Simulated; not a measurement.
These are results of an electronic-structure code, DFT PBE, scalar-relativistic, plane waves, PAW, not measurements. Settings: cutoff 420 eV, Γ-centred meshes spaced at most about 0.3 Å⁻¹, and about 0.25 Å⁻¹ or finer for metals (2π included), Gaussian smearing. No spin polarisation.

All energies are static (0 K, no zero-point motion).

Compare these two cells of Al2Cu, each relaxed at this level.

A.

```
Al Cu
1.0
    -1.39113    1.39113    5.68923
     1.39113   -1.39113    5.68923
     1.39113    1.39113   -5.68923
Al Cu
2 1
Direct
  0.65457 0.65457 0.00000
  0.34543 0.34543 0.00000
  0.00000 0.00000 0.00000
```

B.

```
Al Cu
1.0
     2.87889    0.00000    0.00000
    -1.43945    2.49319    0.00000
     0.00000    0.00000   12.36591
Al Cu
4 2
Direct
  0.33333 0.66667 0.40801
  0.66667 0.33333 0.90801
  0.33333 0.66667 0.09199
  0.66667 0.33333 0.59199
  0.00000 0.00000 0.25000
  0.00000 0.00000 0.75000
```

Question: Which form is favoured at zero pressure, and by what margin per atom?

Answer: B is lower, by 11 meV/atom. A has Al and Cu ordered on fcc sites, space group I4/mmm (No. 139), 14.7 Å³/atom and no gap on its mesh; B has space group P6_3/mmc (No. 194), 14.8 Å³/atom and no gap. Counting all near atoms (those within 1.25 times the shortest distance at each site; a plus sign parts nearer from farther groups), A has Al 12, Cu 12 and B has Al 12, Cu 6+6. Both come from invented guesses. Shaken at random and relaxed again, A falls into a cell with space group P2/m (No. 10), 15 meV/atom lower, so it is a saddle point or a shallow minimum. The lowest form computed isn't among them: it has the fluorite type, space group Fm-3m (No. 225), 16.1 Å³/atom, is reached from a Materials Project cell (its symmetry changed) and lies 82 meV/atom below the best shown.

For metals, differences of a few meV/atom aren't resolved. Cells without such a test can be saddle points. Some types were kept out of the candidates beforehand, so the set may lack a known form.
